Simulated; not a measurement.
# KCaCl₃: Field gradients at the nuclei

The cell is a Materials Project structure (computed, not necessarily an observed phase), atoms as given.

Space group Pnma (No. 62); a = 7.5917, b = 10.4579, c = 7.2090 Å.

```
site  Wyckoff  site symmetry       x       y       z
   K       4c            .m.  0.4297  0.2500  0.0241
  Ca       4a             -1  0.0000  0.0000  0.0000
 Cl9       8d              1  0.1996  0.0537  0.3056
Cl17       4c            .m.  0.5302  0.2500  0.6030
```

One atom of each set is listed.

The numbers come from a DFT calculation (PBE, plane waves and PAW, scalar-relativistic, 420 eV cutoff, Γ-centred 4×3×4 k-points, Fermi–Dirac smearing 0.02 eV).

C_Q = eQV_zz/h, which is 24.18 MHz for Q = 1 b and V_zz = 10²¹ V/m²; η = (V_xx − V_yy)/V_zz. ν_Q = 3|C_Q|/[2I(2I − 1)].

³⁹K: I = 3/2, Q = 60.30 mb; ⁴³Ca: I = 7/2, Q = -40.80 mb; ³⁷Cl: I = 3/2, Q = -63.93 mb. Nuclear quadrupole moments: year-2017 set (Pyykkö).

```tsv
site	atoms	first shell	C_Q (MHz)	η	ν_Q (MHz)
K	4	8 Cl at 3.13–3.68 Å	-1.03	0.39	0.516
Ca	4	6 Cl at 2.73–2.74 Å	0.200	0.67	0.014
Cl9	8	2 Ca at 2.73–2.74 Å, angle 146°; also 1 K at 3.15 Å	-6.24	0.11	3.12
Cl17	4	2 Ca at 2.73 Å, 2 K at 3.13–3.17 Å	-6.36	0.39	3.18
```

At Cl9 V_zz runs parallel to the line that joins its two neighbours (within 4°).

The run behind this (20 atoms in its input) took 96 s on one thread of Arm Neoverse V2. Command: `dft run input.yaml --threads 1 --pin off --max-ram 2560MiB --backend cpu --events-out ev --progress --plain --runs-dir out`. The host was shared with other jobs. The program was a development build.
